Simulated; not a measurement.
Input and command of a calculation (plane waves; scalar-relativistic PAW potentials unless the input names others):

```yaml
crystal:
  lattice:
    - [0.0, 1.8602459814, 1.8602459814]
    - [1.8602459814, 0.0, 1.8602459814]
    - [1.8602459814, 1.8602459814, 0.0]
  atoms:
    - { symbol: Cu, position: [0.0, 0.0, 0.0] }
basis:
  ecutwfc: 420
kpoints:
  mp_grid: { grid: [28, 28, 28] }
hamiltonian:
  xc: pbe
scf:
  occupations: { method: gaussian, width: 0.15 }
  max_iter: 100
output:
  forces: true
  eigenvalues: true
  stress: true
accuracy: many
```

```bash
dft run input.yaml --threads 2 --pin off --max-ram 5120MiB --backend cpu --events-out ev --progress --plain --runs-dir out
```

What will the program do with this input?

The program refuses it, because of a value of the wrong type (accuracy: not typed → "many"). Without that key it is accepted.

Abridged log:
```
Error: YAML parse error: error: line 21 column 1: unknown variant `many`, expected one of low, medium, high
  --> <input>:21:1
   |
19 |   eigenvalues: true
20 |   stress: true
21 | accuracy: many
   | ^ unknown variant `many`, expected one of low, medium, high
```